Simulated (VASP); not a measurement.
# HfO₂: kernels and solvers of the Casida equation on one ground state

HfO₂, Fm-3m (no. 225), 3 atoms in the cell. HSE06, TDDFT by the Casida equation; PAW potentials Hf_sv_GW, O_GW (PBE set).

## Input

INCAR.step1:
```
SYSTEM = HfO2
PREC = Accurate
ENCUT = 420
ISMEAR = 0
SIGMA = 0.02
EDIFF = 1E-5
LASPH = .True.
KPAR = 4
LWAVE = .True.
LCHARG = .False.
NBANDS = 28
```

INCAR.step2:
```
SYSTEM = HfO2
PREC = Accurate
ENCUT = 420
ISMEAR = 0
SIGMA = 0.02
EDIFF = 1E-7
LASPH = .True.
KPAR = 4
LWAVE = .True.
LCHARG = .False.
LOPTICS = .True.
ALGO = Normal
NBANDS = 28
NEDOS = 2000
CSHIFT = 0.1
GGA = PE
LHFCALC = .True.
HFSCREEN = 0.2
ISTART = 1
PRECFOCK = Fast
```

INCAR.step3:
```
SYSTEM = HfO2
PREC = Accurate
ENCUT = 420
ISMEAR = 0
SIGMA = 0.02
EDIFF = 1E-7
LASPH = .True.
KPAR = 4
LWAVE = .False.
LCHARG = .False.
ALGO = TDHF
NBANDS = 28
NBANDSO = 4
NBANDSV = 4
IBSE = 2
NBSEEIG = 4
LHARTREE = .True.
LADDER = .True.
LFXC = .True.
ENCUTGW = 150
GGA = PE
LHFCALC = .True.
HFSCREEN = 0.2
ISTART = 1
PRECFOCK = Fast
ANTIRES = 0
OMEGAMAX = 25
CSHIFT = 0.15
NOMEGA = 1000
```

INCAR.step4, as INCAR.step3 but for:
```
- ANTIRES = 0
+ ANTIRES = 1
```

INCAR.step5 changes the same tag again: ANTIRES = 2.

INCAR.step6, as INCAR.step5 but for:
```
- LHARTREE = .True.
- LADDER = .True.
- LFXC = .True.
- ANTIRES = 2
+ LHARTREE = .False.
+ LADDER = .False.
+ LFXC = .False.
+ ANTIRES = 0
```

INCAR.step7, as INCAR.step6 but for:
```
- LHARTREE = .False.
- ANTIRES = 0
+ LHARTREE = .True.
+ ANTIRES = 2
```

INCAR.step8, as INCAR.step7 but for:
```
- IBSE = 2
- LADDER = .False.
- LFXC = .False.
- ANTIRES = 2
+ IBSE = 3
+ LADDER = .True.
+ LFXC = .True.
+ ANTIRES = 0
+ BSEPREC = High
```

INCAR.step9, as INCAR.step8 but for:
```
- IBSE = 3
- BSEPREC = High
+ IBSE = 1
```

INCAR.step10, as INCAR.step9 but for:
```
- IBSE = 1
+ IBSE = 0
```

INCAR.step11, as INCAR.step10 but for:
```
- IBSE = 0
+ IBSE = 2
+ LTRIPLET = .True.
```

INCAR.step12, as INCAR.step11 but for:
```
- LHARTREE = .True.
- LTRIPLET = .True.
+ LHARTREE = .False.
```

INCAR.step13, as INCAR.step12 but for:
```
- LHARTREE = .False.
- LFXC = .True.
+ LHARTREE = .True.
+ LFXC = .False.
```

INCAR.step14, as INCAR.step13 but for:
```
- KPAR = 4
- IBSE = 2
- LFXC = .False.
+ IBSE = 0
+ LFXC = .True.
```

KPOINTS:
```
k-points
0
Gamma
  6 6 6
```

POSCAR:
```
HfO2
1.0
    0.0000000000      2.5575000000      2.5575000000
    2.5575000000      0.0000000000      2.5575000000
    2.5575000000      2.5575000000      0.0000000000
Hf O
1 2
Direct
    0.0000000000      0.0000000000      0.0000000000
    0.7500000000      0.7500000000      0.7500000000
    0.2500000000      0.2500000000      0.2500000000
```

Commands (each step's output is kept before the next begins):
```
cat potpaw_PBE.64/Hf_sv_GW/POTCAR potpaw_PBE.64/O_GW/POTCAR > POTCAR
cp INCAR.step1 INCAR
mpirun -np 4 vasp_std > vasp.out
cp INCAR.step2 INCAR
mpirun -np 4 vasp_std > vasp.out
cp INCAR.step3 INCAR
mpirun -np 4 vasp_std > vasp.out
cp INCAR.step4 INCAR
mpirun -np 4 vasp_std > vasp.out
cp INCAR.step5 INCAR
mpirun -np 4 vasp_std > vasp.out
cp INCAR.step6 INCAR
mpirun -np 4 vasp_std > vasp.out
cp INCAR.step7 INCAR
mpirun -np 4 vasp_std > vasp.out
cp INCAR.step8 INCAR
mpirun -np 4 vasp_std > vasp.out
cp INCAR.step9 INCAR
mpirun -np 4 vasp_std > vasp.out
cp INCAR.step10 INCAR
mpirun -np 4 vasp_std > vasp.out
cp INCAR.step11 INCAR
mpirun -np 4 vasp_std > vasp.out
cp INCAR.step12 INCAR
mpirun -np 4 vasp_std > vasp.out
cp INCAR.step13 INCAR
mpirun -np 4 vasp_std > vasp.out
cp INCAR.step14 INCAR
mpirun -np 1 vasp_std > vasp.out
```

## Result

- Direct gap on the mesh (eV): 5.24
- Gap on the mesh (eV): 5.24
- Bands: 28

One ground state, settings moved in the last step alone:

| Settings | ε at zero frequency | First excitation (eV) | First bright (eV) | Time (s) |
|---|---|---|---|---|
| LOPTICS | 4.21 | – | – | 480 |
| full kernel, Tamm-Dancoff | 3.07 | 5.186 | 6.041 | 33 |
| full kernel, ANTIRES 1 | 3.06 | 5.184 | 6.041 | 43 |
| full kernel, ANTIRES 2 | 3.06 | 5.186 | 6.041 | 66 |
| independent particles | 2.92 | 5.238 | 6.102 | 15 |
| RPA: Hartree term alone, ANTIRES 2 | 2.87 | 5.239 | 6.103 | 46 |
| Lanczos (IBSE 3) | 3.07 | – | – | 24 |
| time evolution (IBSE 1) | 3.06 | – | – | 57 |
| KPAR with the old driver (IBSE 0) | – | – | – | no result |
| triplet | – | 5.185 | – | 23 |
| ladder without the Hartree term | 3.08 | 5.185 | 6.037 | 25 |
| without the local kernel | 3.05 | 5.186 | 6.042 | 38 |
| old driver (IBSE 0) on one core | 3.07 | 5.186 | 6.041 | 116 |

Make-up of the lowest excitation in the first BSE or Casida row on this mesh, one of several of nearly equal energy, so its shares depend on the choice among them:

| k point | From band | To band | Share |
|---|---|---|---|
| 0.500 0.500 0.000 | 12 | 13 | 0.57 |
| 0.500 0.000 0.500 | 12 | 13 | 0.40 |
| 0.000 0.500 0.500 | 12 | 13 | 0.02 |
| 0.500 0.333 0.833 | 12 | 13 | 0.00 |
| -0.500 -0.333 -0.833 | 12 | 13 | 0.00 |
| 0.333 -0.500 -0.167 | 12 | 13 | 0.00 |

Limits: The 6×6×6 mesh is coarse for a spectrum: peaks stand apart that a denser mesh merges, and ε at zero frequency isn't converged; spin-orbit coupling is left out, which can matter with atoms this heavy; the pairs hold 4 valence and 4 conduction bands, and what lies beyond is missing from ε.

VASP 6.6.1 took 976 s on up to 4 cores (Intel Xeon Platinum 8375C @ 2.90GHz (Ice Lake)), a shared host.
